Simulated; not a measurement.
Crystal: NbC (Niobocarbide).

```xyz
2
Lattice="0.0000 2.2346 2.2346 2.2346 0.0000 2.2346 2.2346 2.2346 0.0000" Properties=species:S:1:pos:R:3 pbc="T T T"
Nb    0.0000    0.0000    0.0000
C     2.2346    2.2346    2.2346
```

- Program: an electronic-structure code
- Task: relaxation of cell and atoms
- Functional: PBEsol
- Dispersion: D4
- Potentials or basis: built-in PAW
- Cutoff: 420 eV (not typed: the program's choice for these potentials)
- k mesh: 10 × 10 × 10
- Occupations: fermi-dirac, width 0.05 eV
- Spin: no spin polarisation

At the start: volume 11.16 Å³/atom.

Q: How do energy, volume and symmetry change on relaxing?

A: It ends after 5 steps and the volume is 10.91 Å³/atom (-2.2 %); space group Fm-3m (No. 225, to 0.05 Å).

Step by step:
| step | energy change (eV) | largest force (eV/Å) | volume (Å³) |
| --- | --- | --- | --- |
| 1 | 0.0000 | 0.0000 | 22.32 |
| 2 | -0.0089 | 0.0000 | 21.56 |
| 3 | -0.0118 | 0.0000 | 21.83 |
| 4 | -0.0118 | 0.0000 | 21.82 |
| 5 | -0.0111 | 0.0000 | 21.82 |

Final structure:
```
Nb C
1.0
     0.00000    2.21792    2.21792
     2.21792    0.00000    2.21792
     2.21792    2.21792    0.00000
Nb C
1 1
Cartesian
  0.0000 0.0000 0.0000
  2.2179 2.2179 2.2179
```

Caveat: the plane-wave basis is chosen anew once the cell has moved, so the energies of steps on either side of that aren't comparable; pairwise dispersion overbinds metals, which lowers pressure and volume; the PAW data sets come from PBE, with cores solved anew for the run's functional, which leaves a small shift of forces and pressure.

Timing: the PBEsol+D4 cell relaxation behind this (2 atoms in its input) needed 4 s of wall time on 2 threads of Arm Neoverse V1, with a peak memory of 0.29 GiB. The command was `dft run input.yaml --threads 2 --pin off --max-ram 5632MiB --backend cpu --events-out ev --progress --plain --runs-dir out`. The host was shared, so the time is rough. The program was a development build.
